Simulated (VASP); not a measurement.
InGaN2, 4 atoms in the cell. The structure is trigonal, space group P3m1 (No. 156). The conventional cell has a = 3.253 Å, b = 3.253 Å, c = 5.646 Å, α = 90.00°, β = 90.00°, γ = 120.00°. In (site symmetry 3m) is surrounded by 4 N at 1.94 to 2.20 Å. Ga (site symmetry 3m) is surrounded by 3 N at 1.99 Å. N (site symmetry 3m) is surrounded by 3 In at 1.94 Å. N (site symmetry 3m) is surrounded by 3 Ga at 1.99 Å and 1 In at 2.20 Å. The cell comes from a database or a generator and needn't be the stable form of this composition. The cell isn't the ideal one: strained and moved within the space group.

* Program: VASP 6.6.1
* Task: single point
* Functional: PBE
* Potentials or basis: VASP PAW PBE potentials, release 64 (In_d, Ga_d, N)
* Cutoff: 520 eV
* k mesh: 12 × 12 × 6
* Occupations: gaussian, width 0.05 eV
* Spin: no spin polarisation
* Dipole correction: no
* Further INCAR settings: ALGO = Fast; EDIFF = 1e-06; NBANDS = 26

Potentials or basis: VASP PAW PBE potentials, release 64 (In_d, Ga_d, N).

Command:

```bash
$ cat potpaw_PBE.64/In_d/POTCAR potpaw_PBE.64/Ga_d/POTCAR potpaw_PBE.64/N/POTCAR > POTCAR
$ mpirun -np 1 vasp_std > vasp.out
```

Hardware: 1 thread of Intel(R) Xeon(R) 6975P-C (Granite Rapids), with other jobs on the host.

Task: Estimate the wall time of this run.

Result: It took 2.6 min on 1 thread of Intel(R) Xeon(R) 6975P-C (Granite Rapids), with other jobs on the host, peak memory 0.26 GiB. Counts: scf iterations 25, k points 100.
